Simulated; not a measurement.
**TiSb2: enthalpy against pressure**

TiSb2, I4/mcm, a = 6.696 Å, c = 5.805 Å. The structure is a COD entry; whether it is the stable form wasn't checked. The program: r2SCAN, PAW, 500 eV, Γ-centred 8×8×8 mesh on 6 atoms, Gaussian smearing 0.10 eV; no spin polarisation. Cell and atoms are relaxed at each pressure, and no other structure is tried, so the rows at high pressure may lie past a change of phase. y is the enthalpy over the state at zero pressure; there V0 = 21.686 Å³/atom. The pressures are the targets, met within 0.04 GPa.

| P (GPa) | y (eV/atom) |
| --- | --- |
| -1.0 | -0.1361 |
| 0.0 | 0.0000 |
| 1.0 | 0.1346 |
| 4.0 | 0.5306 |
| 12.0 | 1.5380 |
| 25.0 | ? |
| 50.0 | 5.7368 |
| 90.0 | 9.5693 |

Problem. Fit y = c1 P + c2 P² + c3 P³ to the other rows, say what c1 and c2 mean, and predict the missing value.

Solution. Least squares on the rows shown. y = 0.13374 P − 0.00047453 P² + 1.8883×10⁻⁶ P³. Since dH/dP = V, c1 is V0: 0.13374 eV/GPa × 160.2 = 21.425 Å³ against 21.686; c2 = −V0/(2B0) gives B0 = 141 GPa, where a Birch–Murnaghan fit to the volumes of the same runs (not shown) gives 93 GPa: a cubic over this range folds the higher terms into c2. Above P = −c2/(3 c3) = 84 GPa the cubic's slope, the volume, would rise with pressure, so the form fails there. At P = 25.0 the fit asked for gives 3.0764 eV/atom. The run gave 3.0625 eV/atom, so the fit is 0.0139 eV/atom too high, 0.14 % of the span of the series, against an rms of 0.0017 eV/atom on the fitted rows. With a term in P⁴ added, a fit to the same known rows predicts 3.0575 eV/atom, so most of the miss is curvature that the known rows already hold. Also, this row ran on the mesh 10×10×10, its neighbour on 8×8×8, which can shift it a little.

The mesh isn't the same in all rows (8×8×8, 10×10×10).

Cost: 8 of the runs behind this (inputs of 6 atoms) needed 90 s to 3.2 min of wall time each (median 1.7 min), on one thread of Intel Xeon 6975P-C (Granite Rapids). Of these: r2SCAN cell relaxation, 1.7 min. Launch command: `dft run input.yaml --threads 1 --pin off --max-ram 2560MiB --backend cpu --events-out ev --progress --plain --runs-dir out`. The hosts were shared with other jobs. The program was a development build.
